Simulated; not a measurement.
RbCl: changes ranked by their effect on the pressure

```
CELL_PARAMETERS angstrom
3.93597 0.00000 0.00000
0.00000 3.93597 0.00000
0.00000 0.00000 3.93597
ATOMIC_POSITIONS crystal
Rb 0.00000 0.00000 0.00000
Cl 0.50000 0.50000 0.50000
```

Atoms are numbered in the order listed.

Conventional cell: a = 3.936 Å, b = 3.936 Å, c = 3.936 Å, α = 90.00°, β = 90.00°, γ = 90.00°. Rb (atom 1) is surrounded by 8 Cl at 3.41 Å. Around Cl (atom 2) lie 8 Rb at 3.41 Å.

Structure from Materials Project entry mp-23299 (possibly hypothetical), not relaxed further.

All numbers below come from an electronic-structure code, DFT, r2SCAN, all-electron LAPW, scalar-relativistic.

Settings: a Γ-centred 6×6×6 k mesh, Fermi–Dirac smearing of 0.03 eV, basis error target 1 meV/atom, no spin polarisation.

In this reference run the pressure is -0.1 GPa (positive in compression). Each change below is made alone, on the same k mesh, with fractional coordinates held unless an atom is moved; x, y and z are the Cartesian axes.

(1) One change shifts the pressure by -0.6 GPa. Which?
A. functional lda
B. volume scaled by 0.97
C. volume scaled by 1.03
D. no relativity
E. functional pbe

## Answers

(1) C. The others give: no relativity, +0.1 GPa; functional lda, -2.3 GPa; volume scaled by 0.97, +0.7 GPa; functional pbe, +1.0 GPa.

Run times: 6 timed runs behind this (inputs of 2 atoms) took 5 to 12 s of wall time each (median 5.3 s), on one thread of Arm Neoverse V2 (where recorded). Launch command: `dft run input.yaml --threads 1 --pin off --max-ram 2048MiB --backend cpu --events-out ev --progress --plain --runs-dir out`. Some hosts were shared, so the times are rough. The program was a development build.
